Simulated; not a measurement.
# A point defect in Te$_{2}$Mo

Computed with DFT PBE+D3(BJ), scalar-relativistic, plane waves, PAW. Run with 420 eV cutoff, 3×3×2 k-mesh, shifted by half a step, Gaussian smearing of 0.01 eV, collinear spin in charge 0 alone.

Host crystal, relaxed:

```xyz
6
Lattice="3.4970 0.0000 0.0000 -1.7485 3.0285 0.0000 0.0000 0.0000 13.7022" Properties=species:S:1:pos:R:3 pbc="T T T"
Te    0.0000    2.0190    1.6083
Te    1.7485    1.0095    8.4599
Te    1.7485    1.0095   12.0939
Te    0.0000    2.0190    5.2422
Mo    0.0000    2.0190   10.2769
Mo    1.7485    1.0095    3.4252
```

Supercell of 24 atoms, rows in host cell vectors: 0 -2 0; 2 2 0; 0 0 1. Atoms relax at the host's cell from a start displaced at random by 0.05 Å near the defect, so other minima may exist. The cell is small, so energies carry finite-size errors of tenths of an eV. The host's Kohn–Sham gap is 0.60 eV. Atoms are taken from and returned to the elements' standard states. Charged cells are corrected for image charges with the computed static dielectric tensor (mean 19.4) and aligned with the host's potential at far atoms (alignment terms reach 0.12 eV; the program doubts the alignment in some charges, where it is up to 0.12 eV). No band-filling term is added, and the Fermi level counts from the host's valence band top.

Spin-orbit coupling is left out, which matters for the bands and energies of heavy elements. Starting moments were lost in some runs.

The defect is a foreign atom on a Te site at (0.333, 0.667, 0.117) of the host cell.

```tsv
charge	E_f at the valence band top (eV)	over the neutral state (eV)	moment (μB)	largest move (Å)	atoms near the site
+1	0.47	-0.60	0.00	0.02	3 Mo at 2.72 Å
0	1.07	0.00	0.08	0.03	3 Mo at 2.75 Å
-1	1.79	0.72	0.00	0.26	1 Mo at 2.72 Å, 2 Mo at 2.78 Å
```

Among the charges computed the stable one is +1 at the valence band top and stays so across the gap. In charge 0, -1 the extra carrier would gain by moving to a band edge of the host, so it isn't bound in the gap. In charge 0, -1 the cell has partly filled bands: a level of the defect may be part filled, the carrier may sit in the host's bands, or levels may cross between the k points, so transitions that involve it are doubtful. Fractional moments come from partly filled bands of the small cell.

Q: Which element is it? Judge by the nearest distance in charge 0 and covalent radii.
A. Y
B. Cs
C. I
D. Ta
E. Na

A: C. The nearest neighbour is Mo at 2.75 Å, and the summed covalent radii with Mo are 3.98 Å for Cs, 2.93 Å for I, 3.20 Å for Na, 3.24 Å for Ta, 3.44 Å for Y, so I fits best. Bonds can miss such sums by a tenth of an ångström or more.

Wall times, where recorded: PBE+D3(BJ) single point (24 atoms), 3.8 s on 4 threads of Intel Xeon 6975P-C (Granite Rapids); PBE+D3(BJ) cell relaxation (4 atoms), 3.9 min on one thread of Intel Xeon Platinum 8259CL (Skylake/Cascade Lake); PBE+D3(BJ) relaxation (3 runs, 24 atoms), 4.3 to 11 min each on 4 threads of Intel Xeon Platinum 8223CL (Skylake/Cascade Lake). Launch command of the longest: `dft run input.yaml --threads 4 --pin off --max-ram 10240MiB --backend cpu --events-out ev --progress --plain --runs-dir out`. This isn't a like-for-like benchmark. The machines were shared, and the program was a development build.
